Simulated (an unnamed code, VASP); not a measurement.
Given: the input of a run of VASP 6.6.1 on Co.

Contents of run.py:

```python
from ase.calculators.vasp import Vasp
from ase.dft.bandgap import bandgap
from ase.io import read

atoms = read('Co.cif')
atoms.set_initial_magnetic_moments([2.0, 2.0])
calc = Vasp(
    directory='calc',
    xc='pbe',
    pp='PBE',
    setups='materialsproject',
    prec='Accurate',
    encut=520,
    ediff=1e-06,
    ismear=0,
    sigma=0.1,
    lreal=False,
    lasph=True,
    nelm=100,
    algo='Normal',
    isif=2,
    lwave=False,
    lcharg=False,
    ispin=2,
    lorbit=11,
    lmaxmix=4,
    kpts=[12, 12, 7],
    gamma=True,
    nbands=20,
)
atoms.calc = calc

print('energy (eV):', atoms.get_potential_energy())
print('free energy (eV):', atoms.get_potential_energy(force_consistent=True))
print('forces (eV/A):')
print(atoms.get_forces())
print('stress (eV/A^3, Voigt):', atoms.get_stress())
print('Fermi level (eV):', calc.get_fermi_level())
print('moment (muB):', atoms.get_magnetic_moment())
print('site moments (muB):', atoms.get_magnetic_moments())
gap, top, bottom = bandgap(calc)
print('band gap (eV):', gap, 'from (spin, k, band)', top, 'to', bottom)
```

File Co.cif:

```cif
data_Co
_cell_length_a 2.47199990
_cell_length_b 2.47199990
_cell_length_c 4.02114408
_cell_angle_alpha 90.00000000
_cell_angle_beta 90.00000000
_cell_angle_gamma 120.00000000
_space_group_name_H-M_alt 'P1'
_space_group_name_Hall 'P 1'
_space_group_IT_number 1
loop_
_space_group_symop_operation_xyz
'x,y,z'
loop_
_atom_site_label
_atom_site_type_symbol
_atom_site_symmetry_multiplicity
_atom_site_Wyckoff_symbol
_atom_site_fract_x
_atom_site_fract_y
_atom_site_fract_z
_atom_site_occupancy
Co1 Co 1 a 0.6666666667 0.3333333333 0.7500000000 1
Co2 Co 1 a 0.3333333333 0.6666666667 0.2500000000 1
```

Potentials or basis: VASP PAW PBE potentials, release 64 (Co).

The run is started by

```bash
$ python run.py
```

Question: Set up the same calculation for the unnamed code. Potentials there: unnamed-code PAW.

Answer: As run (the cutoff follows the program's own potentials):

input.yaml

```yaml
crystal:
  lattice:
    - [2.4719999032, 0.0, 0.0]
    - [-1.2359999516, 2.1408147143, 0.0]
    - [0.0, 0.0, 4.02114408]
  atoms:
    - { symbol: Co, position: [0.6666666667, 0.3333333333, 0.75], spin: 2.0 }
    - { symbol: Co, position: [0.3333333333, 0.6666666667, 0.25], spin: 2.0 }
hamiltonian:
  xc: pbe
  pseudopotentials: { kind: paw }
magnetization:
  spin_polarized: true
kpoints:
  mp_grid: { grid: [12, 12, 7] }
scf:
  occupations: { method: gaussian, width: 0.1 }
output:
  forces: true
  stress: true
  eigenvalues: true
```

Potentials or basis: unnamed-code PAW.

Command:

```bash
$ dft run input.yaml --threads 2 --pin off --max-ram 5632MiB --backend cpu --events-out ev --progress --plain --runs-dir out
```

Both were run:

|  | VASP | unnamed code | unnamed code less VASP |
| --- | --- | --- | --- |
| gap on the k mesh at the Fermi level (eV) | none | none | - |
| pressure (GPa) | 3.8 | 4.8 | +0.93 |
| largest component of the traceless stress (GPa) | 1.92 | 1.92 | -0.003 |
| net moment per atom (μB) | 1.60 | 1.61 | +0.007 |
| size of the moment on the site where the two differ most (μB) | 1.61 | 1.68 | +0.065 |

Site moments also hang on the region over which each program counts them. A gap of «none» marks a metal or a gap that the smearing closes. The functional is the same, so the differences come from potentials, cutoffs and numerics. The two sets of potentials don't hold the same shells in valence.

Time and hardware:

|  | VASP | unnamed code |
| --- | --- | --- |
| wall time | not given | 4.6 s |
| run on | 1 core | 2 threads |
| processor | Intel Xeon Platinum 8488C (Sapphire Rapids) | Intel Xeon at 2.7 GHz |
| launch command | `python run.py` | `dft run input.yaml --threads 2 --pin off --max-ram 5632MiB --backend cpu --events-out ev --progress --plain --runs-dir out` |

Each run was timed once on a host shared with other jobs, which can slow it. A run may also have computed things that aren't shown. The unnamed code was a development build. These times show the scale of the cost.
